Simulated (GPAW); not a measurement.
# TlCl (Pm-3m) in GPAW: further runs

The runs below take TlCl through single point, with PBE.

Everything below comes from runs of GPAW 26.7.0. Logs are shortened: lines on timing, memory, paths and dates and some standing lists are left out, and cuts for length are marked. The log counts tension as positive stress, the text compression.

### Step 1. The crystal as given

It takes space group Pm-3m (No. 221, cubic). Conventional cell: a = 3.834 Å, b = 3.834 Å, c = 3.834 Å, α = 90.00°, β = 90.00°, γ = 90.00°. Tl (site symmetry m-3m) has 8 Cl at 3.32 Å as nearest neighbours. Cl (site symmetry m-3m) is surrounded by 8 Tl at 3.32 Å.

### Step 2. Single point, PBE

Contents of run.py:

```python
from ase.io import read
from gpaw import PW
from gpaw.dft import DFT

atoms = read('TlCl.cif')

dft = DFT(atoms,
          mode=PW(600),
          xc='PBE',
          kpts={'size': (7, 7, 7), 'gamma': True},
          occupations={'name': 'fermi-dirac', 'width': 0.05},
          nbands=19,
          convergence={'density': 1e-05, 'energy': 1e-05},
          maxiter=150,
          txt='gpaw.txt')
print(f'Energy: {dft.calculate_energy():.6f} eV')
print('Forces (eV/A):')
print(dft.calculate_forces().round(4))
print('Stress (eV/A^3):', dft.calculate_stress().round(6))
dft.write_gpw_file('gs.gpw')
```

Contents of TlCl.cif:

```cif
data_TlCl
_cell_length_a 3.83400000
_cell_length_b 3.83400000
_cell_length_c 3.83400000
_cell_angle_alpha 90.00000000
_cell_angle_beta 90.00000000
_cell_angle_gamma 90.00000000
_space_group_name_H-M_alt 'P1'
_space_group_name_Hall 'P 1'
_space_group_IT_number 1
loop_
_space_group_symop_operation_xyz
'x,y,z'
loop_
_atom_site_label
_atom_site_type_symbol
_atom_site_symmetry_multiplicity
_atom_site_Wyckoff_symbol
_atom_site_fract_x
_atom_site_fract_y
_atom_site_fract_z
_atom_site_occupancy
Tl1 Tl 1 a 0.0000000000 0.0000000000 0.0000000000 1
Cl1 Cl 1 a 0.5000000000 0.5000000000 0.5000000000 1
```

Potentials or basis: GPAW PAW data sets (gpaw-data 1.2.1), pw.

On the command line:

```bash
$ OMP_NUM_THREADS=1 python run.py
```

gpaw.txt:

```text
Diagonalizing LCAO Hamiltonian
Converting LCAO to pw mode
   .--------.
  /|        |
 * |        |
 | |  Cl    |
 | |        |
 | .--------.
 |/        /
 Tl-------*

Atoms  # Å, Bohr magnetons
|   | symbol |        x |        y |        z |    initial magnetic moments |
|---|--------|----------|----------|----------|-----------------------------|
| 0 |     Tl | 0.000000 | 0.000000 | 0.000000 | ( 0.0000,  0.0000,  0.0000) |
| 1 |     Cl | 1.917000 | 1.917000 | 1.917000 | ( 0.0000,  0.0000,  0.0000) |

Unit cell  # Å
| periodic |        x |        y |        z |  lengths |    angles |
|----------|----------|----------|----------|----------|-----------|
|      yes | 3.834000 | 0.000000 | 0.000000 | 3.834000 | 90.000000 |
|      yes | 0.000000 | 3.834000 | 0.000000 | 3.834000 | 90.000000 |
|      yes | 0.000000 | 0.000000 | 3.834000 | 3.834000 | 90.000000 |

Number of symmetries: 48
Symmetry operations  # r_c * U_cc + t_c -> r_c
|    | kind |            matrix            |
|----|------|------------------------------|
|  0 |  E   |  1, 0, 0,  0, 1, 0,  0, 0, 1 |
|  1 |  σ   |  1, 0, 0,  0, 1, 0,  0, 0,-1 |
|  2 |  σ   |  1, 0, 0,  0, 0, 1,  0, 1, 0 |
|  3 |  C4  |  1, 0, 0,  0, 0, 1,  0,-1, 0 |
|  4 |  C4  |  1, 0, 0,  0, 0,-1,  0, 1, 0 |
|  5 |  σ   |  1, 0, 0,  0, 0,-1,  0,-1, 0 |
|  6 |  σ   |  1, 0, 0,  0,-1, 0,  0, 0, 1 |
|  7 |  C2  |  1, 0, 0,  0,-1, 0,  0, 0,-1 |
|  8 |  σ   |  0, 1, 0,  1, 0, 0,  0, 0, 1 |
|  9 |  C2  |  0, 1, 0,  1, 0, 0,  0, 0,-1 |
| 10 |  C3  |  0, 1, 0,  0, 0, 1,  1, 0, 0 |
| 11 |  S6  |  0, 1, 0,  0, 0, 1, -1, 0, 0 |
| 12 |  S6  |  0, 1, 0,  0, 0,-1,  1, 0, 0 |
| 13 |  C3  |  0, 1, 0,  0, 0,-1, -1, 0, 0 |
| 14 |  C4  |  0, 1, 0, -1, 0, 0,  0, 0, 1 |
| 15 |  S4  |  0, 1, 0, -1, 0, 0,  0, 0,-1 |
| 16 |  C3  |  0, 0, 1,  1, 0, 0,  0, 1, 0 |
| 17 |  S6  |  0, 0, 1,  1, 0, 0,  0,-1, 0 |
| 18 |  σ   |  0, 0, 1,  0, 1, 0,  1, 0, 0 |
| 19 |  C4  |  0, 0, 1,  0, 1, 0, -1, 0, 0 |
| 20 |  C2  |  0, 0, 1,  0,-1, 0,  1, 0, 0 |
| 21 |  S4  |  0, 0, 1,  0,-1, 0, -1, 0, 0 |
| 22 |  S6  |  0, 0, 1, -1, 0, 0,  0, 1, 0 |
| 23 |  C3  |  0, 0, 1, -1, 0, 0,  0,-1, 0 |
| 24 |  S6  |  0, 0,-1,  1, 0, 0,  0, 1, 0 |
| 25 |  C3  |  0, 0,-1,  1, 0, 0,  0,-1, 0 |
| 26 |  C4  |  0, 0,-1,  0, 1, 0,  1, 0, 0 |
| 27 |  σ   |  0, 0,-1,  0, 1, 0, -1, 0, 0 |
| 28 |  S4  |  0, 0,-1,  0,-1, 0,  1, 0, 0 |
| 29 |  C2  |  0, 0,-1,  0,-1, 0, -1, 0, 0 |
| 30 |  C3  |  0, 0,-1, -1, 0, 0,  0, 1, 0 |
| 31 |  S6  |  0, 0,-1, -1, 0, 0,  0,-1, 0 |
| 32 |  C4  |  0,-1, 0,  1, 0, 0,  0, 0, 1 |
| 33 |  S4  |  0,-1, 0,  1, 0, 0,  0, 0,-1 |
| 34 |  S6  |  0,-1, 0,  0, 0, 1,  1, 0, 0 |
| 35 |  C3  |  0,-1, 0,  0, 0, 1, -1, 0, 0 |
| 36 |  C3  |  0,-1, 0,  0, 0,-1,  1, 0, 0 |
| 37 |  S6  |  0,-1, 0,  0, 0,-1, -1, 0, 0 |
| 38 |  σ   |  0,-1, 0, -1, 0, 0,  0, 0, 1 |
| 39 |  C2  |  0,-1, 0, -1, 0, 0,  0, 0,-1 |
| 40 |  σ   | -1, 0, 0,  0, 1, 0,  0, 0, 1 |
| 41 |  C2  | -1, 0, 0,  0, 1, 0,  0, 0,-1 |
| 42 |  C2  | -1, 0, 0,  0, 0, 1,  0, 1, 0 |
| 43 |  S4  | -1, 0, 0,  0, 0, 1,  0,-1, 0 |
| 44 |  S4  | -1, 0, 0,  0, 0,-1,  0, 1, 0 |
| 45 |  C2  | -1, 0, 0,  0, 0,-1,  0,-1, 0 |
| 46 |  C2  | -1, 0, 0,  0,-1, 0,  0, 0, 1 |
| 47 |  i   | -1, 0, 0,  0,-1, 0,  0, 0,-1 |

BZ-sampling:
  Number of BZ points: 343
  Number of IBZ points: 20

  Monkhorst-Pack size: [7, 7, 7]
  Monkhorst-Pack shift: [0, 0, 0]

K-points  # in reciprocal-cell coordinates
|     |                                coordinates |     weight |
|-----|--------------------------------------------|------------|
|   0 | (  0.00000000,   0.00000000,   0.00000000) | 0.00291545 |
|   1 | (  0.14285714,   0.00000000,   0.00000000) | 0.01749271 |
|   2 | (  0.14285714,   0.14285714,   0.00000000) | 0.03498542 |
|   3 | (  0.14285714,   0.14285714,   0.14285714) | 0.02332362 |
|   4 | (  0.28571429,   0.00000000,   0.00000000) | 0.01749271 |
|   5 | (  0.28571429,   0.14285714,   0.00000000) | 0.06997085 |
|   6 | (  0.28571429,   0.14285714,   0.14285714) | 0.06997085 |
|   7 | (  0.28571429,   0.28571429,   0.00000000) | 0.03498542 |
|   8 | (  0.28571429,   0.28571429,   0.14285714) | 0.06997085 |
|   9 | (  0.28571429,   0.28571429,   0.28571429) | 0.02332362 |
| ... |                                            |            |
|  19 | (  0.42857143,   0.42857143,   0.42857143) | 0.02332362 |

Plane wave coefficients: 1896
Cutoff: 600.0 eV

Spin-components: 1 (collinear spins)
Bands:           19
Projectors:      11
Spin-degeneracy: 2
Datatype:        complex128

Density:
  Valence electrons: 20.0
  Components: 1
  Grid points: [24 24 24]
  Charge: 0.0  # |e|

Potential:
  Grid points: [24 24 24]

species:
  Tl:
    name:    Thallium
    Z:       81.0
    valence: 13
    core:    68
    charge:  0.0  # [|e|]
    compensation charges:
      type: gauss
      rc: 0.38  # [Å]
      lmax: 2
    cutoffs:
      filter: 2.11  # [Å]
      core: 2.55  # [Å]
    projectors
    | kind |    occ | energy [eV] | rcut [Å] |
    |------|--------|-------------|----------|
    |   6s |  2.000 |      -9.493 |    1.212 |
    |   6p |  1.000 |      -2.379 |    1.270 |
    |   5d | 10.000 |     -15.517 |    1.191 |
    |    s |        |      17.718 |    1.212 |
    |    p |        |      24.832 |    1.270 |
    |    d |        |      11.695 |    1.191 |

    Using partial waves for Tl as LCAO basis

  Cl:
    name:    Chlorine
    Z:       17.0
    valence: 7
    core:    10
    charge:  0.0  # [|e|]
    compensation charges:
      type: gauss
      rc: 0.25  # [Å]
      lmax: 2
    cutoffs:
      filter: 1.40  # [Å]
      core: 1.49  # [Å]
    projectors
    | kind |    occ | energy [eV] | rcut [Å] |
    |------|--------|-------------|----------|
    |   3s |  2.000 |     -20.689 |    0.794 |
    |   3p |  5.000 |      -8.594 |    0.794 |
    |    s |        |       6.523 |    0.794 |
    |    p |        |      18.617 |    0.794 |
    |    d |        |       0.000 |    0.794 |

    Using partial waves for Cl as LCAO basis

Reference energy: -562599.929667  # eV

eigensolver:
  PPCG
  Converge bands: occupied
  niter=2

density mixing:
  MSR1-Mixer
  Pratt-step length: 0.05
  Maximum mixing coefficient: 0.75
  Old densities: 10
  SVD Regularization: 0.005
  Good broyden scale: 1.0
  Trust region scale: 1.0
  Backstep threshold: 4.0
  History deletion threshold: 6.0
  Fourier metric: weight=20.0, sigma=0.015

occupation numbers:
  Fermi-Dirac:
    width: 0.0500  # eV

poisson solver:
  ecut: 4800.0  # eV

xc functional:
[... 9 lines left out ...]
|iter     | |      energy | eigst |  dens |
|---------|-|-------------|-------|-------|
|iter:   1| |   -6.591343 | -0.80 |       |
|iter:   2| |   -6.513610 | -2.45 | -1.31 |
|iter:   3| |   -6.235850 | -1.91 | -1.35 |
|iter:   4| |   -6.234398 | -3.80 | -1.87 |
|iter:   5| |   -6.234673 | -4.33 | -2.26 |
|iter:   6| |   -6.234715 | -5.74 | -3.12 |
|iter:   7| |   -6.234724c| -6.63 | -3.53 |
|iter:   8| |   -6.234724c| -7.92c| -4.60 |
|iter:   9| |   -6.234724c| -8.12c| -5.21c|
SCF steps: 9
Energy contributions relative to reference atoms: (reference = -562599.929667)

Energy contributions:
  Kinetic:          12.593404
  Coulomb:         -13.024730
  Zero:              0.069271
  External:          0.000000
  Xc:               -5.872669
  Entropy:          -0.000000
  Spinorbit:         0.000000
  ----------------------------
  Free energy:      -6.234724
  Extrapolated:     -6.234724

Forces  # eV/Ang
|       x |       y |       z |
|---------|---------|---------|
| 0.00000 | 0.00000 | 0.00000 |  # Tl   0
| 0.00000 | 0.00000 | 0.00000 |  # Cl   1

Stress tensor  # eV/Ang^3
|         x |         y |         z |
|-----------|-----------|-----------|
| -0.007076 |  0.000000 |  0.000000 |
|  0.000000 | -0.007076 |  0.000000 |
|  0.000000 |  0.000000 | -0.007076 |

Writing to gs.gpw (mode='')

  __  _  _
 | _ |_)|_||  |
 |__||  | ||/\| - 26.7.0

Input parameters:
  mode=PW(ecut=600.0),
  convergence={'density': 1e-05, 'energy': 1e-05},
  kpts=MonkhorstPack(size=(7, 7, 7), gamma=True),
  maxiter=150,
  nbands=19,
  occupations=Occupations(name='fermi-dirac', width=0.05),
  xc=XC(name='PBE')
# Writing to gs.gpw (mode='')
```

stdout:

```text
Energy: -6.234724 eV
Forces (eV/A):
[[0. 0. 0.]
 [0. 0. 0.]]
Stress (eV/A^3): [-0.007076 -0.007076 -0.007076  0.        0.        0.      ]
```

It took 21 s on 1 thread of Arm Neoverse N1, shared host; peak memory 0.16 GiB.

What came out:

```yaml
Free_energy: -6.2347 eV
Pressure: 1.1 GPa
Band_gap_on_the_k_mesh: 2.49 eV, direct
```

Caveat: spin-orbit coupling is left out, which as a rule narrows the gap of such compounds by several tenths of an eV; an odd mesh through Γ misses points on the zone boundary, where band edges often lie.

### Step 3. Single point, PBE

Contents of run.py:

```python
from ase import Atoms
from ase.dft.bandgap import bandgap
from ase.io import write
from ase.units import GPa
from gpaw import GPAW, PW

atoms = Atoms(['Tl', 'Cl'],
              cell=[[3.834, 0.0, 0.0],
                    [0.0, 3.834, 0.0],
                    [0.0, 0.0, 3.834]],
              scaled_positions=[[0.0, 0.0, 0.0],
                                [0.5, 0.5, 0.5]],
              pbc=True)

calc = GPAW(mode=PW(400),
            xc='PBE',
            kpts={'size': (6, 6, 6), 'gamma': True},
            occupations={'name': 'fermi-dirac', 'width': 0.01},
            nbands=19,
            convergence={'density': 1e-05, 'energy': 1e-05},
            maxiter=150,
            txt='gpaw.txt')
atoms.calc = calc
energy = atoms.get_potential_energy()
forces = atoms.get_forces()
stress = atoms.get_stress()
calc.write('gs.gpw')
write('result.traj', atoms)
print(f'Energy: {energy:.6f} eV')
print('Forces (eV/A):')
print(forces.round(4))
print('Stress (GPa):', (stress / GPa).round(3))
print('Fermi level:', round(calc.get_fermi_level(), 4), 'eV')
print(f'Gap: {bandgap(calc)[0]:.4f} eV, direct: {bandgap(calc, direct=True)[0]:.4f} eV')
```

Potentials or basis: GPAW PAW data sets (gpaw-data 1.2.1), pw.

On the command line:

```bash
$ OMP_NUM_THREADS=1 python run.py
```

gpaw.txt:

```text
__  _  _
 | _ |_)|_||  |
 |__||  | ||/\| - 26.7.0

Input parameters:
  mode=PW(ecut=400.0),
  convergence={'density': 1e-05, 'energy': 1e-05},
  kpts=MonkhorstPack(size=(6, 6, 6), gamma=True),
  maxiter=150,
  nbands=19,
  occupations=Occupations(name='fermi-dirac', width=0.01),
  xc=XC(name='PBE')

Diagonalizing LCAO Hamiltonian
Converting LCAO to pw mode
   .--------.
  /|        |
 * |        |
 | |  Cl    |
 | |        |
 | .--------.
 |/        /
 Tl-------*

Atoms  # Å, Bohr magnetons
|   | symbol |        x |        y |        z |    initial magnetic moments |
|---|--------|----------|----------|----------|-----------------------------|
| 0 |     Tl | 0.000000 | 0.000000 | 0.000000 | ( 0.0000,  0.0000,  0.0000) |
| 1 |     Cl | 1.917000 | 1.917000 | 1.917000 | ( 0.0000,  0.0000,  0.0000) |

Unit cell  # Å
| periodic |        x |        y |        z |  lengths |    angles |
|----------|----------|----------|----------|----------|-----------|
|      yes | 3.834000 | 0.000000 | 0.000000 | 3.834000 | 90.000000 |
|      yes | 0.000000 | 3.834000 | 0.000000 | 3.834000 | 90.000000 |
|      yes | 0.000000 | 0.000000 | 3.834000 | 3.834000 | 90.000000 |

Number of symmetries: 48
Symmetry operations  # r_c * U_cc + t_c -> r_c
|    | kind |            matrix            |
|----|------|------------------------------|
|  0 |  E   |  1, 0, 0,  0, 1, 0,  0, 0, 1 |
|  1 |  σ   |  1, 0, 0,  0, 1, 0,  0, 0,-1 |
|  2 |  σ   |  1, 0, 0,  0, 0, 1,  0, 1, 0 |
|  3 |  C4  |  1, 0, 0,  0, 0, 1,  0,-1, 0 |
|  4 |  C4  |  1, 0, 0,  0, 0,-1,  0, 1, 0 |
|  5 |  σ   |  1, 0, 0,  0, 0,-1,  0,-1, 0 |
|  6 |  σ   |  1, 0, 0,  0,-1, 0,  0, 0, 1 |
|  7 |  C2  |  1, 0, 0,  0,-1, 0,  0, 0,-1 |
|  8 |  σ   |  0, 1, 0,  1, 0, 0,  0, 0, 1 |
|  9 |  C2  |  0, 1, 0,  1, 0, 0,  0, 0,-1 |
| 10 |  C3  |  0, 1, 0,  0, 0, 1,  1, 0, 0 |
| 11 |  S6  |  0, 1, 0,  0, 0, 1, -1, 0, 0 |
| 12 |  S6  |  0, 1, 0,  0, 0,-1,  1, 0, 0 |
| 13 |  C3  |  0, 1, 0,  0, 0,-1, -1, 0, 0 |
| 14 |  C4  |  0, 1, 0, -1, 0, 0,  0, 0, 1 |
| 15 |  S4  |  0, 1, 0, -1, 0, 0,  0, 0,-1 |
| 16 |  C3  |  0, 0, 1,  1, 0, 0,  0, 1, 0 |
| 17 |  S6  |  0, 0, 1,  1, 0, 0,  0,-1, 0 |
| 18 |  σ   |  0, 0, 1,  0, 1, 0,  1, 0, 0 |
| 19 |  C4  |  0, 0, 1,  0, 1, 0, -1, 0, 0 |
| 20 |  C2  |  0, 0, 1,  0,-1, 0,  1, 0, 0 |
| 21 |  S4  |  0, 0, 1,  0,-1, 0, -1, 0, 0 |
| 22 |  S6  |  0, 0, 1, -1, 0, 0,  0, 1, 0 |
| 23 |  C3  |  0, 0, 1, -1, 0, 0,  0,-1, 0 |
| 24 |  S6  |  0, 0,-1,  1, 0, 0,  0, 1, 0 |
| 25 |  C3  |  0, 0,-1,  1, 0, 0,  0,-1, 0 |
| 26 |  C4  |  0, 0,-1,  0, 1, 0,  1, 0, 0 |
| 27 |  σ   |  0, 0,-1,  0, 1, 0, -1, 0, 0 |
| 28 |  S4  |  0, 0,-1,  0,-1, 0,  1, 0, 0 |
| 29 |  C2  |  0, 0,-1,  0,-1, 0, -1, 0, 0 |
| 30 |  C3  |  0, 0,-1, -1, 0, 0,  0, 1, 0 |
| 31 |  S6  |  0, 0,-1, -1, 0, 0,  0,-1, 0 |
| 32 |  C4  |  0,-1, 0,  1, 0, 0,  0, 0, 1 |
| 33 |  S4  |  0,-1, 0,  1, 0, 0,  0, 0,-1 |
| 34 |  S6  |  0,-1, 0,  0, 0, 1,  1, 0, 0 |
| 35 |  C3  |  0,-1, 0,  0, 0, 1, -1, 0, 0 |
| 36 |  C3  |  0,-1, 0,  0, 0,-1,  1, 0, 0 |
| 37 |  S6  |  0,-1, 0,  0, 0,-1, -1, 0, 0 |
| 38 |  σ   |  0,-1, 0, -1, 0, 0,  0, 0, 1 |
| 39 |  C2  |  0,-1, 0, -1, 0, 0,  0, 0,-1 |
| 40 |  σ   | -1, 0, 0,  0, 1, 0,  0, 0, 1 |
| 41 |  C2  | -1, 0, 0,  0, 1, 0,  0, 0,-1 |
| 42 |  C2  | -1, 0, 0,  0, 0, 1,  0, 1, 0 |
| 43 |  S4  | -1, 0, 0,  0, 0, 1,  0,-1, 0 |
| 44 |  S4  | -1, 0, 0,  0, 0,-1,  0, 1, 0 |
| 45 |  C2  | -1, 0, 0,  0, 0,-1,  0,-1, 0 |
| 46 |  C2  | -1, 0, 0,  0,-1, 0,  0, 0, 1 |
| 47 |  i   | -1, 0, 0,  0,-1, 0,  0, 0,-1 |

BZ-sampling:
  Number of BZ points: 216
  Number of IBZ points: 20

  Monkhorst-Pack size: [6, 6, 6]
  Monkhorst-Pack shift: [0.08333333333333333, 0.08333333333333333, 0.08333333333333333]

K-points  # in reciprocal-cell coordinates
|     |                                coordinates |     weight |
|-----|--------------------------------------------|------------|
|   0 | (  0.00000000,   0.00000000,   0.00000000) | 0.00462963 |
|   1 | (  0.16666667,   0.00000000,   0.00000000) | 0.02777778 |
|   2 | (  0.16666667,   0.16666667,   0.00000000) | 0.05555556 |
|   3 | (  0.16666667,   0.16666667,   0.16666667) | 0.03703704 |
|   4 | (  0.33333333,   0.00000000,   0.00000000) | 0.02777778 |
|   5 | (  0.33333333,   0.16666667,   0.00000000) | 0.11111111 |
|   6 | (  0.33333333,   0.16666667,   0.16666667) | 0.11111111 |
|   7 | (  0.33333333,   0.33333333,   0.00000000) | 0.05555556 |
|   8 | (  0.33333333,   0.33333333,   0.16666667) | 0.11111111 |
|   9 | (  0.33333333,   0.33333333,   0.33333333) | 0.03703704 |
| ... |                                            |            |
|  19 | (  0.50000000,   0.50000000,   0.50000000) | 0.00462963 |

Plane wave coefficients: 1064
Cutoff: 400.0 eV

Spin-components: 1 (collinear spins)
Bands:           19
Projectors:      11
Spin-degeneracy: 2
Datatype:        complex128

Density:
  Valence electrons: 20.0
  Components: 1
  Grid points: [18 18 18]
  Charge: 0.0  # |e|

Potential:
  Grid points: [18 18 18]

species:
  Tl:
    name:    Thallium
    Z:       81.0
    valence: 13
    core:    68
    charge:  0.0  # [|e|]
    compensation charges:
      type: gauss
      rc: 0.38  # [Å]
      lmax: 2
    cutoffs:
      filter: 2.11  # [Å]
      core: 2.55  # [Å]
    projectors
    | kind |    occ | energy [eV] | rcut [Å] |
    |------|--------|-------------|----------|
    |   6s |  2.000 |      -9.493 |    1.212 |
    |   6p |  1.000 |      -2.379 |    1.270 |
    |   5d | 10.000 |     -15.517 |    1.191 |
    |    s |        |      17.718 |    1.212 |
    |    p |        |      24.832 |    1.270 |
    |    d |        |      11.695 |    1.191 |

    Using partial waves for Tl as LCAO basis

  Cl:
    name:    Chlorine
    Z:       17.0
    valence: 7
    core:    10
    charge:  0.0  # [|e|]
    compensation charges:
      type: gauss
      rc: 0.25  # [Å]
      lmax: 2
    cutoffs:
      filter: 1.40  # [Å]
      core: 1.49  # [Å]
    projectors
    | kind |    occ | energy [eV] | rcut [Å] |
    |------|--------|-------------|----------|
    |   3s |  2.000 |     -20.689 |    0.794 |
    |   3p |  5.000 |      -8.594 |    0.794 |
    |    s |        |       6.523 |    0.794 |
    |    p |        |      18.617 |    0.794 |
    |    d |        |       0.000 |    0.794 |

    Using partial waves for Cl as LCAO basis

Reference energy: -562599.929667  # eV

eigensolver:
  PPCG
  Converge bands: occupied
  niter=2

density mixing:
  MSR1-Mixer
  Pratt-step length: 0.05
  Maximum mixing coefficient: 0.75
  Old densities: 10
  SVD Regularization: 0.005
  Good broyden scale: 1.0
  Trust region scale: 1.0
  Backstep threshold: 4.0
  History deletion threshold: 6.0
  Fourier metric: weight=20.0, sigma=0.015

occupation numbers:
  Fermi-Dirac:
    width: 0.0100  # eV

poisson solver:
  ecut: 3200.0  # eV

xc functional:
[... 9 lines left out ...]
|iter     | |      energy | eigst |  dens |
|---------|-|-------------|-------|-------|
|iter:   1| |   -6.439752 | -0.85 |       |
|iter:   2| |   -6.361728 | -2.58 | -1.31 |
|iter:   3| |   -6.083617 | -1.90 | -1.35 |
|iter:   4| |   -6.081887 | -3.89 | -1.88 |
|iter:   5| |   -6.082113 | -4.49 | -2.26 |
|iter:   6| |   -6.082152 | -6.00 | -3.11 |
|iter:   7| |   -6.082161c| -6.83 | -3.52 |
|iter:   8| |   -6.082161c| -7.47c| -4.69 |
|iter:   9| |   -6.082161c| -8.00c| -5.21c|

Converged in 9 steps
Energy contributions relative to reference atoms: (reference = -562599.929667)

Energy contributions:
  Kinetic:          13.858608
  Coulomb:         -14.220175
  Zero:              0.169771
  External:          0.000000
  Xc:               -5.890364
  Entropy:          -0.000000
  Spinorbit:         0.000000
  ----------------------------
  Free energy:      -6.082161
  Extrapolated:     -6.082161

dipole moment: (-15.888240, -15.888240, -15.888240)  # |e|*Ang

Fermi level: 4.187
Eigenvalues  # (at kpt = [0.000, 0.000, 0.000])
| band index |      eig [eV] | occ [0-2] |
|------------|---------------|-----------|
|          0 |       -10.501 |     2.000 |
|        ... |               |           |
|          2 |        -6.644 |     2.000 |
|          3 |        -6.402 |     2.000 |
|          4 |        -6.402 |     2.000 |
|          5 |        -6.402 |     2.000 |
|          6 |        -1.236 |     2.000 |
|          7 |         1.746 |     2.000 |
[... 9 lines left out ...]
|         17 |        17.197 |     0.000 |
|         18 |        17.197 |     0.000 |

Gap: 2.031 eV
Transition (v -> c):
  (s=0, k=10, n=9, [0.50, 0.00, 0.00]) -> (s=0, k=10, n=10, [0.50, 0.00, 0.00])
No difference between direct/indirect transitions

Forces  # eV/Ang
|       x |        y |       z |
|---------|----------|---------|
| 0.00000 | -0.00000 | 0.00000 |  # Tl   0
| 0.00000 |  0.00000 | 0.00000 |  # Cl   1

Stress tensor  # eV/Ang^3
|        x |        y |        z |
|----------|----------|----------|
| 0.006228 | 0.000000 | 0.000000 |
| 0.000000 | 0.006228 | 0.000000 |
| 0.000000 | 0.000000 | 0.006228 |

# Writing to gs.gpw (mode='')
```

Wall time 6.8 s (1 thread of Intel Xeon Platinum 8488C (Sapphire Rapids), shared host); peak memory 0.14 GiB.

These settings aren't checked as converged: the numbers below hold their error.

Results:

- Free energy: -6.0822 eV
- Pressure: -1.0 GPa
- Band gap on the k mesh: 2.03 eV, direct

Caveat: the cutoff is short for stress and forces, so pressures can be off by a GPa or more; spin-orbit coupling is left out, which as a rule narrows the gap of such compounds by several tenths of an eV.

### Step 4. For comparison

An earlier run on the cell as given: functional PBE; potentials or basis GPAW PAW data sets (gpaw-data 1.2.1); cutoff 600 eV; basis pw; k mesh 7 × 7 × 7; occupations fermi-dirac, width 0.05 eV; no spin polarisation.

- Pressure: 1.1 GPa
- Band gap on the k mesh: 2.49 eV, direct
